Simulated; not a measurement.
Theory: DFT PBE, scalar-relativistic, plane waves, PAW. Settings: cutoff 420 eV, Γ-centred meshes spaced at most about 0.3 Å⁻¹, and about 0.25 Å⁻¹ or finer for metals (2π included), Gaussian smearing. No spin polarisation.

Each guess is relaxed in cell and atoms at zero pressure, on a coarse mesh first where it starts far from rest and then on a converged one. The steps can't lower the symmetry of the start, but it can rise. Energies are static (0 K, no zero-point motion).

Two unrelaxed guesses for CsAs:

A.

```
CELL_PARAMETERS angstrom
4.10943 0.00000 0.00000
-2.05471 3.55887 0.00000
0.00000 0.00000 6.02404
ATOMIC_POSITIONS crystal
Cs 0.00000 0.00000 0.50000
As 0.00000 0.00000 0.00000
```

B.

```
CELL_PARAMETERS angstrom
0.00000 3.17234 3.17234
3.17234 0.00000 3.17234
3.17234 3.17234 0.00000
ATOMIC_POSITIONS crystal
Cs 0.00000 0.00000 0.00000
As 0.25000 0.25000 0.25000
```

Task: Which guess leads to the lower structure, and by how much?

Result: A ends lower, by 68 meV/atom. A: P6/mmm at 44.1 Å³/atom → P6/mmm at 40.0 Å³/atom; B: F-43m at 31.9 Å³/atom → F-43m (zinc blende type) at 69.6 Å³/atom. Counting As atoms around Cs (those within 1.25 times the shortest such distance or 1.15 times the sum of covalent radii, 1.27 where that leaves under three), the end of A has Cs 2 and the end of B has Cs 4. End of A. Conventional cell: a = 3.705 Å, c = 6.725 Å. Cs has 2 As at 3.36 Å and 6 Cs at 3.71 Å; As is surrounded by 2 Cs at 3.36 Å and 6 As at 3.71 Å. End of B. Conventional cell: a = 8.226 Å. Around Cs lie 4 As at 3.56 Å; around As lie 4 Cs at 3.56 Å.

Ends held by symmetry can be saddle points. Neither end is the lowest form computed: that has space group P-62m (No. 189), is reached from a cell as deposited in COD and lies 1.12 eV/atom below the better end. Even the lowest of the cells shown lies +0.70 eV/atom against the elements. Some types were kept out of the candidates beforehand, so the set may lack a known form.
